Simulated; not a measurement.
## A run on Hf3N2 that went wrong

The input below was meant for crystalline Hf3N2, with r2SCAN, plane waves and PAW.

```yaml
crystal:
  lattice:
    - [1.5994260774, 0.9234290764, 7.7548432223]
    - [-1.5994260774, 0.9234290764, 7.7548432223]
    - [0.0, -1.8468581527, 7.7548432223]
  atoms:
    - { symbol: Hf, position: [0.77941866, 0.77941866, 0.77941866] }
    - { symbol: Hf, position: [0.22058134, 0.22058134, 0.22058134] }
    - { symbol: Hf, position: [0.0, 0.0, 0.0] }
    - { symbol: "N", position: [0.61191553, 0.61191553, 0.61191553] }
    - { symbol: "N", position: [0.38808447, 0.38808447, 0.38808447] }
basis:
  ecutwfc: 500
kpoints:
  mp_grid: { grid: [12, 12, 12] }
hamiltonian:
  xc: scan2
scf:
  occupations: { method: gaussian, width: 0.1 }
output:
  forces: true
  stress: true
  eigenvalues: true
```

Command:

```bash
dft run input.yaml --threads 1 --pin off --max-ram 2560MiB --backend cpu --events-out ev --progress --plain --runs-dir out
```

Output, shortened:

```text
Error: YAML parse error: error: line 17 column 7: hamiltonian.xc: unknown variant `scan2`, expected one of `lda`, `lda-pw`, `pw92`, `pbe`, `pbesol`, `rpbe`, `revpbe`, `blyp`, `pbe0`, `revpbe0`, `b3lyp`, `b3lyp5`, `hse06`, `wpbeh`, `hiss`, `lc_wpbe`, `cam_b3lyp`, `hf`, `r2scan`, `r2scanh`, `r2scan0`, `r2scan50`
  --> <input>:17:7
   |
15 |   mp_grid: { grid: [12, 12, 12] }
16 | hamiltonian:
17 |   xc: scan2
   |       ^ hamiltonian.xc: unknown variant `scan2`, expected one of `lda`, `lda-pw`, `pw92`, `pbe`, `pbesol`, `rpbe`, `revpbe`, `blyp`, `pbe0`, `revpbe0`, `b3lyp`, `b3lyp5`, `hse06`, `wpbeh`, `hiss`, `lc_wpbe`, `cam_b3lyp`, `hf`, `r2scan`, `r2scanh`, `r2scan0`, `r2scan50`
18 | scf:
19 |   occupations: { method: gaussian, width: 0.1 }
   |
```

Task: What is the cause?
A. Starting moments without spin polarisation
B. Starting moments far too small
C. A functional's name that the program doesn't know
D. A cutoff meant in rydberg typed as eV
E. A Hubbard U on a species that isn't in the cell

Result: C. The name isn't in the program's list. The cure is a listed name.

Fix:

```diff
 hamiltonian:
-  xc: scan2
+  xc: r2scan
```

With the mended input the run converges and gives a pressure of 1.99 GPa, a largest force of 0.131 eV/Å.

The mended run took 65 s on 1 thread of Oxide Virtual Turin-like Processor (Zen 5), with other jobs on the host, peak memory 0.96 GiB.